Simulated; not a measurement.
Cs2NaYF6, a database entry at a rescaled volume

```xyz
10
Lattice="0.0000 4.5681 4.5681 4.5681 0.0000 4.5681 4.5681 4.5681 0.0000" Properties=species:S:1:pos:R:3 pbc="T T T"
F     2.2840    4.5681    4.5681
F     4.5681    2.2840    4.5681
F     6.8521    4.5681    4.5681
F     4.5681    6.8521    4.5681
F     4.5681    4.5681    2.2840
F     4.5681    4.5681    6.8521
Y     0.0000    0.0000    0.0000
Cs    2.2840    2.2840    2.2840
Cs    6.8521    6.8521    6.8521
Na    4.5681    4.5681    4.5681
```

Single point with PBE, no spin polarisation. Cutoff 420 eV, PAW datasets, 5×5×5 Γ-centred k mesh, fermi-dirac filling (width 0.1 eV).

- Charges: Bader charges in e: Cs +0.89, Na +0.90, Y +2.31, F -0.83. In the mean Y gives up most and F takes most.
- Band edges: Within 0.7 eV of the edges, the states project mainly on F p (96 %) below the gap and on Y d (81 %) above it.
- Electronic structure: The gap is 6.88 eV, direct at the points sampled.
- Forces: The largest is on F5 (and as large on other atoms): 1.21 eV/Å, components (0.00, 0.00, -1.21). It makes 0° with the line to a nearest neighbour, Y7 at 2.28 Å, pointing towards it.
- Formation energy: -3.29 eV an atom against the elements' usual phases (free molecules for gases, crystals otherwise, with no correction for O₂ or N₂), so it is bound against them; other compounds may still compete. Relaxing would lower it.
- Contacts: F–Y at 2.28 Å: least valence density 0.38 e/Å³ and ELF 0.12 there. F–Na at 2.28 Å: least valence density 0.13 e/Å³ and ELF 0.02 there, a closed-shell (ionic or weak) contact. Cs–F at 3.23 Å: least valence density 0.07 e/Å³ and ELF 0.03 there, a closed-shell (ionic or weak) contact. Both are smooth PAW fields, read partly inside the augmentation spheres.
- Stress: The pressure is -2.0 GPa (compression positive), so with the atoms held at these fractions the cell would first shrink; the forces are large, so a full relaxation may end otherwise.

Origin: a database entry at a rescaled volume.

The run behind this (10 atoms in its input) took 60 s on one thread (processor not recorded). The program was a development build.
